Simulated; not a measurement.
# RbFe2As2 under changes of volume

One of the cells (20.413 Å³/atom); the others are scaled copies at fixed shape and fractional positions:

```
CELL_PARAMETERS angstrom
-1.81906 1.81906 7.71132
1.81906 -1.81906 7.71132
1.81906 1.81906 -7.71132
ATOMIC_POSITIONS crystal
Rb 0.00000 0.00000 0.00000
As 0.65047 0.65047 0.00000
As 0.34953 0.34953 0.00000
Fe 0.25000 0.75000 0.50000
Fe 0.75000 0.25000 0.50000
```

The cell is a database's computed one.

- Program: an electronic-structure code
- Functional: PBEsol
- Potentials or basis: built-in PAW
- Cutoff: 420 eV (not typed: the program's choice for these potentials)
- k mesh: 10 × 10 × 10
- Occupations: fermi-dirac, width 0.05 eV
- Spin: collinear spin, ferromagnetic start
- Starting moments: [0.0, 0.0, 0.0, 3.0, 3.0] μB

| volume (Å³/atom) | energy over the lowest point (meV/atom) | pressure (GPa) | moment (μB per cell) | largest force (eV/Å) |
| --- | --- | --- | --- | --- |
| 19.188 | 0.00 | 0.9 | 1.86 | 0.406 |
| 19.597 | 0.17 | -1.0 | 1.96 | 0.609 |
| 20.005 | ? | ? | ? | ? |
| 20.413 | 13.43 | -4.1 | 2.18 | 0.929 |
| 20.821 | 25.50 | -5.4 | 2.30 | 1.060 |
| 21.230 | 40.64 | -6.5 | 2.41 | 1.178 |
| 21.638 | 58.55 | -7.5 | 2.52 | 1.284 |

**Question.** What does the run at 20.005 Å³/atom give?

**Answer.** Energy over the lowest point 4.82 meV/atom; pressure -2.6 GPa; moment 2.07 μB per cell; largest force 0.781 eV/Å.

Worked out: A Birch-Murnaghan fit of order 3 (a polynomial in V^(-2/3)) to the other rows has its minimum at 19.37 Å³/atom with B0 = V·E''(V) = 89 GPa and B' = 4.8 at fixed shape and positions, which overstates the stiffness. It gives 4.83 meV/atom at 20.005 Å³/atom, against the run's 4.82, and -dE/dV = -2.6 GPa, against -2.6. A straight line through the other rows of the moment, of slope 0.272 μB per Å³/atom, gives 2.08 μB, against the run's 2.07.

Energies are extrapolated to zero smearing.

Caveats: only a ferromagnetic start was run, and an antiferromagnetic order may lie lower in energy; the PAW data sets come from PBE, with cores solved anew for the run's functional, which leaves a small shift of forces and pressure; forces of over 1 eV/Å show positions far from the minimum, so gaps and moduli don't describe the material at rest (some runs).

Cost: 7 timed runs behind this (PBEsol single point; inputs of 5 atoms) needed 43 to 80 s of wall time each (median 61 s), on 2 threads of Arm Neoverse V2. Launch command: `dft run input.yaml --threads 2 --pin off --max-ram 5632MiB --backend cpu --events-out ev --progress --plain --runs-dir out`. The hosts were shared with other jobs. The program was a development build.
